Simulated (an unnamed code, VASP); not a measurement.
MgSe: VASP beside the unnamed code

```
CELL_PARAMETERS angstrom
4.22224 0.00000 0.00000
-2.11112 3.65657 0.00000
0.00000 0.00000 6.81361
ATOMIC_POSITIONS crystal
Mg 0.66667 0.33333 0.49813
Mg 0.33333 0.66667 0.99813
Se 0.66667 0.33333 0.87687
Se 0.33333 0.66667 0.37687
```

The cell comes from a database or a generator and needn't be the stable form of this composition.

Alike in both runs: task single point; functional r2SCAN; k mesh 6 × 6 × 4; no spin polarisation.

|  | VASP | unnamed code |
| --- | --- | --- |
| version | VASP 6.6.1 | unnamed code |
| potentials or method | VASP PAW PBE potentials, release 64 (Mg, Se) | PAW with the unnamed code's default frozen-core files, scalar-relativistic |
| plane-wave cutoff (eV) | 520 | 500 |
| occupations | gaussian, width 0.01 eV | fixed |
| valence electrons in the cell | 16 | 52 |

```csv
,VASP,unnamed code,unnamed code less VASP
gap on the k mesh at the Fermi level (eV),3.34,3.35,+0.017
```

The two sets of potentials don't hold the same shells in valence.

Caveats: the PAW data sets were made with another functional, which shifts forces and pressure a little (VASP). r2SCAN opens gaps a little over a GGA but as a rule still falls short of measured ones.

How long it took:

|  | VASP | unnamed code |
| --- | --- | --- |
| wall time | not given | 12 s |
| run on | 1 core | 1 thread |
| processor | AMD EPYC 7R43 (Zen 3) | Intel Xeon 6975P-C (Granite Rapids) |
| launch command | `mpirun -np 1 vasp_std > vasp.out` | `dft run input.yaml --threads 1 --pin off --max-ram 3072MiB --backend cpu --events-out ev --progress --plain --runs-dir out` |

Each run was timed once on a host shared with other jobs, which can slow it. A run may also have computed things that aren't shown. The unnamed code was a development build.
